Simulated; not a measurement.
A first try at a conversion between chain and input file of PNO, space group I2_12_12_1, using the DFT code, driven from Python.

`convert.py`
```python
"""Chain to YAML and back, for PNO."""

from pathlib import Path

import dft as az


def main() -> None:
    crystal = (
        az.Lattice.of([-2.223785, 2.388565, 3.502183], [2.223785, -2.388565, 3.502183], [2.223785, 2.388565, -3.502183])
        .atom("P", [0.61083, 0.86083, 0.75])
        .atom("P", [0.88917, 0.63917, 0.25])
        .atom("N", [0.75, 0.892038, 0.142038])
        .atom("N", [0.25, 0.607962, 0.357962])
        .atom("O", [0.872881, 0.75, 0.622881])
        .atom("O", [0.627119, 0.25, 0.877119])
    )

    setup = (
        crystal.calculation()
        .kpoints(mesh=(5, 5, 5))
        .occupations(az.OccupationsMethod.FIXED)
        .basis(30 * az.bohr)
        .functional(az.Functional.PBESOL)
    )
    Path("written.yaml").write_text(setup.to_yaml())
    back = az.Calculation.from_yaml("written.yaml")
    print(back.to_python())
    print("same input:", back.to_yaml() == setup.to_yaml())


if __name__ == "__main__":
    main()
```

`python convert.py` gives:
```text
Traceback (most recent call last):
  File "convert.py", line 33, in <module>
    main()
    ~~~~^^
  File "convert.py", line 23, in main
    .basis(30 * az.bohr)
     ~~~~~^^^^^^^^^^^^^^
  ...
dft.errors.InputError: .basis: cutoff is an energy (a number in eV, or e.g. 30 * az.Ry), got a length: Length(angstrom=15.87531632709)
```
(Library frames cut from the traceback.)

Why does it end like this?

The fault: the cutoff is given as a length, not an energy. Mended:

```diff
--- before
+++ after
@@ -22,3 +22,3 @@
         .occupations(az.OccupationsMethod.FIXED)
-        .basis(30 * az.bohr)
+        .basis(17 * az.Ha)
         .functional(az.Functional.PBESOL)
```

The mended script runs so:

```console
$ python convert.py
(
    az.Lattice.of(((-2.223785, 2.388565, 3.502183), (2.223785, -2.388565, 3.502183), (2.223785, 2.388565, -3.502183)))
    .atom("P", (0.61083, 0.86083, 0.75))
    .atom("P", (0.88917, 0.63917, 0.25))
    .atom("N", (0.75, 0.892038, 0.142038))
    .atom("N", (0.25, 0.607962, 0.357962))
    .atom("O", (0.872881, 0.75, 0.622881))
    .atom("O", (0.627119, 0.25, 0.877119))
    .calculation()
    .basis(cutoff=462.593566181796)
    .kpoints(5, 5, 5)
    .functional("pbesol")
    .occupations(method="fixed")
)

same input: True
```

File `written.yaml` afterwards:
```yaml
crystal:
  lattice:
    - [-2.223785, 2.388565, 3.502183]
    - [2.223785, -2.388565, 3.502183]
    - [2.223785, 2.388565, -3.502183]
  atoms:
    - { symbol: P, position: [0.61083, 0.86083, 0.75] }
    - { symbol: P, position: [0.88917, 0.63917, 0.25] }
    - { symbol: "N", position: [0.75, 0.892038, 0.142038] }
    - { symbol: "N", position: [0.25, 0.607962, 0.357962] }
    - { symbol: O, position: [0.872881, 0.75, 0.622881] }
    - { symbol: O, position: [0.627119, 0.25, 0.877119] }
basis:
  ecutwfc: 462.593566181796
kpoints:
  mp_grid:
    grid: [5, 5, 5]
hamiltonian:
  xc: pbesol
scf:
  occupations:
    method: fixed
```

The input is only written out: it wasn't run, and its settings aren't tested. The structure comes from a database and needn't be a stable phase.
